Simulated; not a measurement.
## Hf$_{2}$S on a mismatched substrate

Theory: DFT r2SCAN, scalar-relativistic, plane waves, PAW. (500 eV cutoff, 12×12×4 k-mesh, Gaussian smearing of 0.10 eV, no spin polarisation)

Reference structure (relaxed):

```yaml
crystal:
  lattice:
    - [3.38143, 0.00000, 0.00000]
    - [-1.69071, 2.92840, 0.00000]
    - [0.00000, 0.00000, 11.74095]
  atoms:
    - { symbol: Hf, position: [0.66667, 0.33333, 0.89973] }
    - { symbol: Hf, position: [0.33333, 0.66667, 0.39973] }
    - { symbol: Hf, position: [0.66667, 0.33333, 0.60027] }
    - { symbol: Hf, position: [0.33333, 0.66667, 0.10027] }
    - { symbol: S, position: [0.00000, 0.00000, 0.75000] }
    - { symbol: S, position: [0.00000, 0.00000, 0.25000] }
```

The a-b plane is strained alike in both directions, as on a substrate, while c and the atoms relax within the symmetry that the strain leaves. Stress is positive in compression; energies are free energies at the smearing used, per atom. In a metal the modulus and the response of c depend on the k mesh and the smearing, and in simple metals such as Al they can be off by tens of per cent.

Spin–orbit coupling is left out, which can shift energies with elements as heavy as these.

| strain (%) | c (Å) | σ in plane (GPa) | ΔE (meV/atom) |
| --- | --- | --- | --- |
| -3.0 | 11.9802 | 7.99 | 27.80 |
| -1.5 | 11.8604 | 3.79 | 6.79 |
| +0.0 | 11.7409 | 0.00 | 0.00 |
| +1.5 | 11.6336 | -3.58 | 6.58 |
| +3.0 | 11.5350 | -6.85 | 25.79 |

Question: Get the biaxial modulus twice, from the stresses and from the energies of the innermost pair.

Answer: From stress: M = −Δσ/Δε = (3.79 − (-3.58)) / 0.030 = 246 GPa. Two in-plane directions each store σε/2, so the energy density is Mε²: M = (mean ΔE)/(V ε²) = 6.69 meV / (19.377 Å³ × 0.015²) × 0.16022 GPa Å³/meV = 246 GPa. The two agree.

Question: How well does Mε², with M from the stresses, predict the outermost points?

Answer: 26.7 meV predicted against 27.8 computed at -3.0 %; 26.7 meV predicted against 25.8 computed at +3.0 %. The departures hold terms beyond second order and the noise of the energies.

Question: How does c respond, and up to what thickness can a film with 1 % or 2 % misfit stay coherent on a thick substrate?

Answer: c answers with ε_c = −0.64 ε. In an isotropic solid that ratio is 2ν/(1 − ν), so ν = r/(2 + r) = 0.24. A film of thickness h stores Mε²h per area, 24.6 mJ/m² per nm at 1 %. The Matthews–Blakeslee balance for pure edge misfit dislocations, h = b/(8πf(1 + ν)) × (ln(h/b) + 1), with b taken as the in-plane vector a = 3.38 Å, solved by iteration, gives 3.7 nm at f = 1 % and 1.2 nm at 2 %. This is an isotropic estimate in which the moduli cancel; the real Burgers vector, glide system, anisotropy and slow kinetics can shift it by a factor of a few, mostly upward.

Wall time of the runs with 6 atoms in the input, where recorded: r2SCAN single point, 28 s on one thread of Intel Xeon 6975P-C (Granite Rapids); r2SCAN cell relaxation (4 runs), 3.1 to 4.1 min each on one thread of AMD EPYC 7R43 (Zen 3). Launch command: `dft run input.yaml --threads 1 --pin off --max-ram 2560MiB --backend cpu --events-out ev --progress --plain --runs-dir out`. Each time covers all that its run computed. The hosts were shared, and the program was a development build.
